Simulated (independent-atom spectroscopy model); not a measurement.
k-ratios are calculated against notional pure-element standards by Monte Carlo with 8000 tracks; absorption is included, secondary fluorescence is not, and H to Be give no line.

Question: At 10 keV and take-off angle 40° a compound of density 3.181 g/cm³ gives the k-ratios K Kα 0.147, Sn Lα 0.178, As Lα 0.228, S Kα 0.367. It holds only these elements. What is its simplest formula?

Answer: The composition follows by iterating the matrix correction: K₂SnAs₂S₆, with mass fractions K 14.5 %, Sn 22.0 %, As 27.8 %, S 35.7 %. The matrix corrections, mass fraction over k-ratio, are K 0.99, Sn 1.24, As 1.22, S 0.97; the escaping fractions of the generated X-rays are K 0.92, Sn 0.93, As 0.76, S 0.89.

Run: 0.46 s of CPU time on 1 thread of Intel(R) Xeon(R) Processor @ 2.60GHz (shared host), peak memory 0.87 GiB. The time includes the standards where they had not yet been cached.
